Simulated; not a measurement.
The system is ZnGeAs2.

```
CELL_PARAMETERS angstrom
-2.83500 2.83500 5.57500
2.83500 -2.83500 5.57500
2.83500 2.83500 -5.57500
ATOMIC_POSITIONS crystal
As 0.13900 0.62500 0.01400
As 0.87500 0.86100 0.48600
As 0.61100 0.12500 0.98600
As 0.37500 0.38900 0.51400
Ge 0.25000 0.75000 0.50000
Ge 0.50000 0.50000 0.00000
Zn 0.75000 0.25000 0.50000
Zn 0.00000 0.00000 0.00000
```

Base run:

- Program: an electronic-structure code
- Functional: r2SCAN
- Potentials or basis: built-in PAW
- Cutoff: 500 eV
- Density cutoff: 2000 eV
- k mesh: 6 × 6 × 6
- Occupations: fixed
- Spin: no spin polarisation

Its results: band gap on the k mesh 0.77 eV, direct; pressure 0.9 GPa; largest force 0.790 eV/Å.

Task: After a change of settings the same cell gave: band gap on the k mesh 0.13 eV, direct; pressure -1.6 GPa; largest force 0.879 eV/Å. Which change was it?
A. functional from r2SCAN to LDA; cutoff from 500 eV to 420 eV; density cutoff from 2000 eV to 1680 eV; level from r2scan to lda
B. k mesh from 6 × 6 × 6 to 7 × 7 × 7; occupations from fixed to fermi-dirac, width 0.05 eV; potential files from those of the base run to others of the same set
C. functional from r2SCAN to PBEsol; cutoff from 500 eV to 420 eV; density cutoff from 2000 eV to 1680 eV; level from r2scan to pbesol

Result: A.

Caveats: the PAW data sets come from PBE, with cores solved anew for the run's functional, which leaves a small shift of forces and pressure.

Not every run made on this cell is shown here.

Wall-clock times with 8 atoms in the input: PBEsol band structure, 15 s on 2 threads; LDA band structure, 16 s on 2 threads; r2SCAN band structure (2 runs), 18 to 31 s each on 2 to 4 threads. They ran on AMD EPYC 7R13 (Zen 3) or AMD EPYC 9R45 (Zen 5). Each time covers all that its run computed. The hosts were shared, and the program was a development build.
